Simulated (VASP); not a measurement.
Crystal: InBi.

```
CELL_PARAMETERS angstrom
0.00000 3.38354 3.38354
3.38354 0.00000 3.38354
3.38354 3.38354 0.00000
ATOMIC_POSITIONS crystal
In 0.00000 0.00000 0.00000
Bi 0.25000 0.25000 0.25000
```

Measurements of this composition are mostly on another form, of space group No. 129.

Base run:

```yaml
Program: VASP 6.6.1
Functional: r2SCAN
Potentials_or_basis: VASP PAW PBE potentials, release 64 (In_d, Bi_d)
Cutoff: 520 eV
k_mesh: 9 × 9 × 9
Occupations: fermi-dirac, width 0.05 eV
Spin: no spin polarisation
```

Its results: band gap on the k mesh none (metal or under the smearing width); pressure -0.2 GPa.

The run is repeated on the same cell with these changes: functional from r2SCAN to PBEsol; cutoff from 520 eV to 700 eV. What comes out?

Band gap on the k mesh none (metal or under the smearing width); pressure -0.7 GPa.

Caveats: the PAW data sets were made with another functional, which shifts forces and pressure a little; spin-orbit coupling is left out, which moves the levels of the heavy elements.

Time and hardware: of two timed runs behind this (inputs of 2 atoms), the shorter took 48 s of wall time and the longer 4.7 min, on one MPI rank of AMD EPYC 9R45 (Zen 5). Launch command: `mpirun -np 1 vasp_std > vasp.out`. The hosts were shared with other jobs.
